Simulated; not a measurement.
Input and command of a plane-wave DFT calculation:

```yaml
crystal:
  lattice:
    - [6.9797634312, 0.0, 0.0]
    - [1.3573408267, 6.8465117714, 0.0]
    - [0.0, 0.0, 24.0068865465]
  atoms:
    - { symbol: O, position: [0.3876024091, 0.3876024091, 0.3124103571] }
    - { symbol: Ti, position: [0.212284435, 0.212284435, 0.3501171762] }
    - { symbol: Ti, position: [0.5459749373, 0.8771144556, 0.3507344817] }
    - { symbol: Ti, position: [0.8771144556, 0.5459749373, 0.3507344817] }
    - { symbol: Ti, position: [0.2856927715, 0.6168322899, 0.367881054] }
    - { symbol: Ti, position: [0.6168322899, 0.2856927715, 0.367881054] }
    - { symbol: Ti, position: [0.9505227922, 0.9505227922, 0.3684983595] }
    - { symbol: O, position: [0.7752048181, 0.7752048181, 0.4062051786] }
    - { symbol: Ti, position: [0.5998868441, 0.5998868441, 0.4439119977] }
    - { symbol: Ti, position: [0.9335773463, 0.2647168647, 0.4445293031] }
    - { symbol: Ti, position: [0.2647168647, 0.9335773463, 0.4445293031] }
    - { symbol: Ti, position: [0.6732951806, 0.0044346989, 0.4616758754] }
    - { symbol: Ti, position: [0.0044346989, 0.6732951806, 0.4616758754] }
    - { symbol: Ti, position: [0.3381252012, 0.3381252012, 0.4622931809] }
    - { symbol: O, position: [0.1628072272, 0.1628072272, 0.5] }
    - { symbol: Ti, position: [0.9874892531, 0.9874892531, 0.5377068191] }
    - { symbol: Ti, position: [0.3211797554, 0.6523192737, 0.5383241246] }
    - { symbol: Ti, position: [0.6523192737, 0.3211797554, 0.5383241246] }
    - { symbol: Ti, position: [0.0608975896, 0.392037108, 0.5554706969] }
    - { symbol: Ti, position: [0.392037108, 0.0608975896, 0.5554706969] }
    - { symbol: Ti, position: [0.7257276103, 0.7257276103, 0.5560880023] }
    - { symbol: O, position: [0.5504096362, 0.5504096362, 0.5937948214] }
    - { symbol: Ti, position: [0.3750916622, 0.3750916622, 0.6315016405] }
    - { symbol: Ti, position: [0.7087821644, 0.0399216828, 0.632118946] }
    - { symbol: Ti, position: [0.0399216828, 0.7087821644, 0.632118946] }
    - { symbol: Ti, position: [0.4484999987, 0.779639517, 0.6492655183] }
    - { symbol: Ti, position: [0.779639517, 0.4484999987, 0.6492655183] }
    - { symbol: Ti, position: [0.1133300193, 0.1133300193, 0.6498828238] }
    - { symbol: O, position: [0.9380120453, 0.9380120453, 0.6875896429] }
basis:
  ecutwfc: 420
kpoints:
  mp_grid: { grid: [5, 5, 1] }
hamiltonian:
  xc: pbe
scf:
  occupations: { method: gaussian, width: 0.1 }
output:
  forces: true
  eigenvalues: true
  write_density: true
  write_potential: true
  elf: true
  volumetric_format: npy
relax:
  adjacent_minimum: "off"
  f_tol: 0.02
  max_steps: 60
efield:
  axis: 3
  dipole_correction: true
  ramp_width: 0.04
```

```bash
dft run input.yaml --threads 4 --pin off --max-ram 10240MiB --backend cpu --events-out ev --progress --plain --runs-dir out
```

Processor: Intel(R) Xeon(R) 6975P-C (Granite Rapids), 4 threads, on a host shared with other jobs.

Question: Estimate time, memory and problem size.

Answer: About 6.1 min on 4 threads of Intel(R) Xeon(R) 6975P-C (Granite Rapids), with other jobs on the host, peak memory 4.5 GiB. It solves 191 bands at 9 k points (the mesh reduced by symmetry) with about 22405 plane waves, in 60 SCF iterations over 9 ionic steps.
